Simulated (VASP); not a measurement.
# RPA pressure from two volumes: far too few frequency points

Each of these inputs has this fault, where another one for the same material works. The last column compares the two results.

| Material | What happens |
|---|---|
| GaN, Fm-3m (no. 225) | RPA pressure -72.14 in place of 31.83 GPa |
| MgSe, Fm-3m (no. 225) | RPA pressure -8.23 in place of 0.98 GPa |
| CdS, Fm-3m (no. 225) | RPA pressure 4.18 in place of -5.88 GPa |
| CaO, Fm-3m (no. 225) | RPA pressure 10.68 in place of -0.92 GPa |

The input for GaN that works:

INCAR.step1:
```
SYSTEM = GaN
  ISMEAR = 0
  SIGMA = 0.05
  EDIFF = 1E-8
  PREC = Accurate
  LASPH = .True.
  LREAL = .False.
  LCHARG = .False.
  ENCUT = 500
  GGA = PE
  LWAVE = .True.
  ALGO = Normal
  KPAR = 4
```

INCAR.step2, as INCAR.step1 but for:
```
- LWAVE = .True.
- ALGO = Normal
+ ALGO = Eigenval
+ NELM = 1
+ LWAVE = .False.
+ PRECFOCK = Fast
+ LHFCALC = .True.
+ AEXX = 1.0
+ ALDAC = 0.0
+ AGGAC = 0.0
+ HFRCUT = -1
```

INCAR.step3:
```
SYSTEM = GaN
  ISMEAR = 0
  SIGMA = 0.05
  EDIFF = 1E-8
  PREC = Accurate
  LASPH = .True.
  LREAL = .False.
  LCHARG = .False.
  ENCUT = 500
  GGA = PE
  ALGO = ACFDT
  NOMEGA = 12
  LWAVE = .False.
  PRECFOCK = Fast
  ESF_SPLINES = .True.
```

KPOINTS.step1:
```
Automatic mesh
0
Gamma
  6 6 6
  0 0 0
```

KPOINTS.step3:
```
Automatic mesh
0
Gamma
  2 2 2
  0 0 0
```

POSCAR.step1:
```
GaN
1.0
    0.0000000000      2.1136654950      2.1136654950
    2.1136654950      0.0000000000      2.1136654950
    2.1136654950      2.1136654950      0.0000000000
Ga N
1 1
Direct
    0.0000000000      0.0000000000      0.0000000000
    0.5000000000      0.5000000000      0.5000000000
```

POSCAR.step4:
```
GaN
1.0
    0.0000000000      2.1563773156      2.1563773156
    2.1563773156      0.0000000000      2.1563773156
    2.1563773156      2.1563773156      0.0000000000
Ga N
1 1
Direct
    0.0000000000      0.0000000000      0.0000000000
    0.5000000000      0.5000000000      0.5000000000
```

Commands (each step's output is kept before the next begins):
```
cat potpaw_PBE.64/Ga_d_GW/POTCAR potpaw_PBE.64/N_GW/POTCAR > POTCAR
cp INCAR.step1 INCAR
cp KPOINTS.step1 KPOINTS
cp POSCAR.step1 POSCAR
mpirun -np 4 vasp_std > vasp.out
cp INCAR.step2 INCAR
mpirun -np 4 vasp_std > vasp.out
rm WAVECAR CHG
cp INCAR.step3 INCAR
cp KPOINTS.step3 KPOINTS
mpirun -np 4 vasp_std > vasp.out
rm WAVECAR CHG
cp INCAR.step1 INCAR
cp KPOINTS.step1 KPOINTS
cp POSCAR.step4 POSCAR
mpirun -np 4 vasp_std > vasp.out
cp INCAR.step2 INCAR
mpirun -np 4 vasp_std > vasp.out
rm WAVECAR CHG
cp INCAR.step3 INCAR
cp KPOINTS.step3 KPOINTS
mpirun -np 4 vasp_std > vasp.out
```

Changes against the working input:
```
(steps 3 and 6)
- NOMEGA = 12
+ NOMEGA = 2
```

The working inputs serve as the yardstick here. Their own meshes and cutoffs needn't be converged.

Cost: 12 timed runs behind this (inputs of 2 atoms) needed 40 s to 3.5 h of wall time each (median 2.7 min), on 4 MPI ranks of various AMD EPYC and Intel Xeon processors. The hosts were shared with other jobs.
